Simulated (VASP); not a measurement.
Hf8Si7 (a cell with a defect): single point with PBE

Crystal: Hf8Si7 (a cell with a defect).

```xyz
15
Lattice="6.9063 0.0000 0.0000 0.0000 7.5629 0.0000 0.0000 0.0000 5.2361" Properties=species:S:1:pos:R:3 pbc="T T T"
Si   -0.1694   -0.6198    2.1964
Si    3.1512    2.8599    0.7052
Si    3.7427    0.9497    4.4805
Si    6.6737    2.7304    1.9947
Si    0.2426    4.7729    3.2930
Si    3.1654    6.6030    0.7250
Si    3.7839    4.7155    4.4958
Hf    1.2156    0.9553    0.5548
Hf    2.2119    2.8445    3.2695
Hf    4.6109    0.9708    1.9425
Hf    5.7146    2.8290    4.5933
Hf    1.1744    4.7457    0.6561
Hf    2.2740    6.6001    3.2892
Hf    4.7242    4.7385    1.9396
Hf    5.7114    6.6355    4.6869
```

```json
{
 "Program": "VASP 6.6.1",
 "Task": "single point",
 "Functional": "PBE",
 "Potentials or basis": "VASP PAW PBE potentials, release 64 (Si, Hf_pv)",
 "Cutoff": "520 eV",
 "k mesh": "2 × 2 × 3",
 "Occupations": "gaussian, width 0.1 eV",
 "Spin": "no spin polarisation",
 "Dipole correction": "no",
 "Further INCAR settings": "LREAL = Auto; ALGO = Fast; EDIFF = 1e-06; NBANDS = 67"
}
```

* Pressure: -1.5 GPa
* Largest force: 1.015 eV/Å
* Band gap on the k mesh: none (metal or under the smearing width)

Forces on the atoms (eV/Å):
```
Si  -0.239 -0.796 -0.582
Si   0.050  0.066  0.039
Si  -0.004  0.045  0.050
Si  -0.006  0.095  0.048
Si   0.054 -0.081  0.127
Si   0.026  0.071  0.000
Si   0.016  0.086  0.004
Hf   0.034  0.069  0.164
Hf   0.045  0.039  0.028
Hf   0.060  0.033  0.071
Hf  -0.029  0.037  0.045
Hf   0.034  0.082  0.045
Hf  -0.076  0.084  0.010
Hf   0.026  0.096  0.016
Hf   0.010  0.073 -0.065
```

Stress tensor (GPa, compression positive):
```
-1.00 -0.37  0.19
-0.37 -3.91 -0.88
 0.19 -0.88  0.55
```

Levels at points of the mesh, in eV from the Fermi level:
```csv
k point,band 52,band 53,band 54,band 55,band 56,band 57,band 58,band 59
"(0.00, 0.00, 0.00)",-0.47,-0.36,0.10,0.28,0.49,0.82,1.00,1.25
"(0.50, 0.00, 0.00)",-0.49,-0.39,-0.29,-0.04,0.11,0.73,1.20,1.42
"(0.00, 0.50, 0.00)",-0.71,-0.53,-0.52,-0.36,0.09,1.22,1.23,2.03
"(0.50, 0.50, 0.00)",-0.79,-0.73,-0.59,-0.14,0.07,1.67,1.71,1.94
```

It took 2.9 min on 1 thread of Intel(R) Xeon(R) Platinum 8488C (Sapphire Rapids), with other jobs on the host, peak memory 0.39 GiB.

Caveat: the k mesh is coarse (spacing up to 0.45 Å⁻¹), so the values aren't converged. Spin-orbit coupling is left out, which matters for the levels of Hf.
